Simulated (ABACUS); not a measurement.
## NbH2 under changes of volume

One of the cells (7.917 Å³/atom); the others are scaled copies at fixed shape and fractional positions:

```xyz
3
Lattice="0.0000 2.2815 2.2815 2.2815 0.0000 2.2815 2.2815 2.2815 0.0000" Properties=species:S:1:pos:R:3 pbc="T T T"
Nb    0.0000    0.0000    0.0000
H     3.4223    3.4223    3.4223
H     1.1407    1.1407    1.1407
```

```yaml
Program: ABACUS 3.10.1
Functional: PBE
Potentials_or_basis: PseudoDojo NC SR 0.4.1 PBE standard
Cutoff: 1116 eV
Density_cutoff: 4463 eV
Basis: plane waves
k_mesh: 10 × 10 × 10
Occupations: fermi-dirac, width 0.05 eV
Spin: no spin polarisation
```

| volume (Å³/atom) | energy over the lowest point (meV/atom) | pressure (GPa) |
| --- | --- | --- |
| 7.442 | 16.33 | 12.0 |
| 7.600 | 6.72 | 7.5 |
| 7.759 | ? | ? |
| 7.917 | 0.00 | -0.4 |
| 8.076 | 2.10 | -3.8 |
| 8.234 | 7.36 | -6.8 |
| 8.392 | 15.49 | -9.6 |

Q: What does the run at 7.759 Å³/atom give?

A: Energy over the lowest point 1.41 meV/atom; pressure 3.3 GPa.

Worked out: A Birch-Murnaghan fit of order 3 (a polynomial in V^(-2/3)) to the other rows has its minimum at 7.90 Å³/atom with B0 = V·E''(V) = 179 GPa and B' = 4.1. It gives 1.40 meV/atom at 7.759 Å³/atom, against the run's 1.41, and -dE/dV = 3.3 GPa, against 3.3.

Energies are extrapolated to zero smearing.

Time and hardware: 7 timed runs behind this (PBE equation of state; inputs of 3 atoms) needed 6.2 to 7.9 s of wall time each (median 6.7 s), on 4 MPI ranks of AMD EPYC 7R43 (Zen 3). Launch command: `OMP_NUM_THREADS=1 mpirun -np 4 abacus > log`. The hosts were shared with other jobs, which can slow a run.
